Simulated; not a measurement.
**SnBr2 (P-3m1)**

Computed with DFT PBE+D3(BJ), scalar-relativistic, plane waves, PAW.

Plane waves to 420 eV, a k mesh through Γ of 9×9×4 on the computed 3-atom cell and Gaussian smearing (0.02 eV); no spin polarisation.

The structure is relaxed at this level of theory with its symmetry kept. Whether it is the stable form of this composition wasn't checked.

It takes space group P-3m1 (No. 164, trigonal). The conventional cell has a = 4.313 Å, b = 4.313 Å, c = 6.342 Å, α = 90.00°, β = 90.00°, γ = 120.00°. Sn (site symmetry -3m) has 6 Br at 3.00 Å as nearest neighbours. Br (site symmetry 3m) has 3 Sn at 3.00 Å as nearest neighbours.

| Property | Result |
| --- | --- |
| Volume per atom | 229.9 bohr³ |
| Kohn–Sham band gap | 1.86 eV |
| Löwdin character of the top 1 eV of the valence band | Br 4p 73 %, Sn 5s 25 % |
| Löwdin character of the lowest 1 eV of the conduction band | Sn 5p 76 %, Br 4p 12 %, Br 4s 8 % |
| Bader charges (e) | Sn (1 in the cell) 1.13, Br (2 in the cell) -0.56 |

Cost: 1 run of about 0.6 core-minutes, on Arm Neoverse V2 (shared hosts).